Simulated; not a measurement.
**One structure, 3 elements: NbP2, NbAs2, NbSb2**

Plane-wave DFT with scalar-relativistic PAW potentials, cutoff 500 eV, Γ-centred meshes chosen by cell and gap, Gaussian smearing with energies taken to zero width. Every cell was relaxed (cell and atoms) in a run of its own, within the symmetry of its start. Functional: r2SCAN.

All members share space group C2/m and the same sites; only the element on one set of sites changes (P, As, Sb). Members needn't be the stable form of their composition. Energies over the elements, where given, are against the elements' standard states in the same functional (H₂, N₂, O₂ and halogens uncorrected, Hg as a solid). The first member:

Space group C2/m (No. 12). a = 8.872 Å, b = 3.294 Å, c = 7.558 Å, α = 90.00°, β = 119.06°, γ = 90.00°
```
atom site symmetry x y z
  Nb    4i m  0.3402  0.5000  0.7993
   P    4i m  0.0968  0.5000  0.9012
   P    4i m  0.1332  0.0000  0.5264
```

| compound | V (Å³/atom) | a (Å) | b (Å) | c (Å) | energy over elements (eV/atom) |
| --- | --- | --- | --- | --- | --- |
| NbP2 | 16.09 | 8.872 | 3.294 | 7.558 | -0.771 |
| NbSb2 | 22.91 | 10.284 | 3.678 | 8.402 | -0.319 |

Predict the member with As.

V (Å³/atom) 18.22, a (Å) 9.375, b (Å) 3.416, c (Å) 7.841, energy over elements (eV/atom) -0.606. Interpolating linearly in period between P and Sb would give 19.50 Å³/atom (7.0 % too large), with -0.545 eV/atom over the elements. Over the whole series the volume grows at each step down the group; all are metallic on the mesh; binding against the elements weakens. Less electronegative, larger anions gain less from charge transfer and lattice energy, in line with the weaker binding.

Spin-orbit coupling is left out, which matters for the bands of heavy elements.

Timing: 7 timed runs behind this took 11 s to 14 min of wall time each (median 47 s), on one thread of various Arm Neoverse and Intel Xeon processors (where recorded). Launch command of the longest: `dft run input.yaml --threads 1 --pin off --max-ram 2560MiB --backend cpu --events-out ev --progress --plain --runs-dir out`. Some hosts were shared, so the times are rough. The program was a development build.
